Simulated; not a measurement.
Input and command of a plane-wave DFT calculation:

```yaml
crystal:
  lattice:
    - [3.9271443465, 0.0, 0.0]
    - [-1.9635721732, 3.4010067684, 0.0]
    - [0.0, 0.0, 6.6338402843]
  atoms:
    - { symbol: Hf, position: [0.0, 0.0, 0.0] }
    - { symbol: Te, position: [0.3333333333, 0.6666666667, 0.2727777163] }
    - { symbol: Te, position: [0.6666666667, 0.3333333333, 0.7272222837] }
basis:
  ecutwfc: 420
kpoints:
  mp_grid: { grid: [12, 12, 6] }
hamiltonian:
  xc: pbe
  dispersion: d3bj
scf:
  occupations: { method: gaussian, width: 0.1 }
output:
  forces: true
  stress: true
  eigenvalues: true
relax:
  adjacent_minimum: "off"
  f_tol: 0.01
  max_steps: 30
  cell: { stress_tol: 0.1, fix: [volume] }
```

```bash
dft run input.yaml --threads 1 --pin off --max-ram 2560MiB --backend cpu --events-out ev --progress --plain --runs-dir out
```

Processor: Arm Neoverse V2, 1 thread, on a host shared with other jobs.

How long does it run, and how much memory does it take?

About 55 s on 1 thread of Arm Neoverse V2 (shared host), peak memory 0.53 GiB. It solves 35 bands at 100 k points (the mesh reduced by the symmetry that the task leaves, which can be less than the crystal's) with about 1763 plane waves, in 26 SCF iterations over 4 ionic steps.
